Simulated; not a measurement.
## LaSi, a database entry at a rescaled volume

```yaml
crystal:
  lattice:
    - [8.30283, 0.00000, 0.00000]
    - [0.00000, 3.95326, 0.00000]
    - [0.00000, 0.00000, 5.96457]
  atoms:
    - { symbol: La, position: [0.18010, 0.25000, 0.11360] }
    - { symbol: La, position: [0.31990, 0.75000, 0.61360] }
    - { symbol: La, position: [0.68010, 0.25000, 0.38640] }
    - { symbol: La, position: [0.81990, 0.75000, 0.88640] }
    - { symbol: Si, position: [0.03030, 0.25000, 0.60870] }
    - { symbol: Si, position: [0.46970, 0.75000, 0.10870] }
    - { symbol: Si, position: [0.53030, 0.25000, 0.89130] }
    - { symbol: Si, position: [0.96970, 0.75000, 0.39130] }
```

The numbers come from plane-wave PAW DFT: PBE, no spin polarisation, 420 eV, 4×9×6 Γ-centred k points, fermi-dirac occupations (width 0.1 eV). Nothing was relaxed.

- Electronic structure: It is a metal, with about 7.9 states/eV a cell as the mean within 0.25 eV of the Fermi level, mostly La d (69 %) and Si p (14 %).
- Forces: The largest is on Si8 (and as large on other atoms): 0.55 eV/Å, components (-0.21, 0.00, -0.51). It makes 125° with the line to a nearest neighbour, Si5 at 2.42 Å.
- Stress: The pressure is 4.0 GPa (compression positive), so with the atoms held at these fractions the cell would first expand.
- Charges: Bader charges in e: La +1.08, Si -1.08. In the mean La gives up most and Si takes most.
- Formation energy: -0.72 eV an atom against the elements' usual phases (free molecules for gases, crystals otherwise, with no correction for O₂ or N₂), so it is bound against them; other compounds may still compete. Relaxing would lower it.

Origin: a database entry at a rescaled volume. Caveats: f levels without a U or exact exchange are poorly placed.

Timing: the run behind this (8 atoms in its input) took 1.9 min on one thread (processor not recorded). The program was a development build.
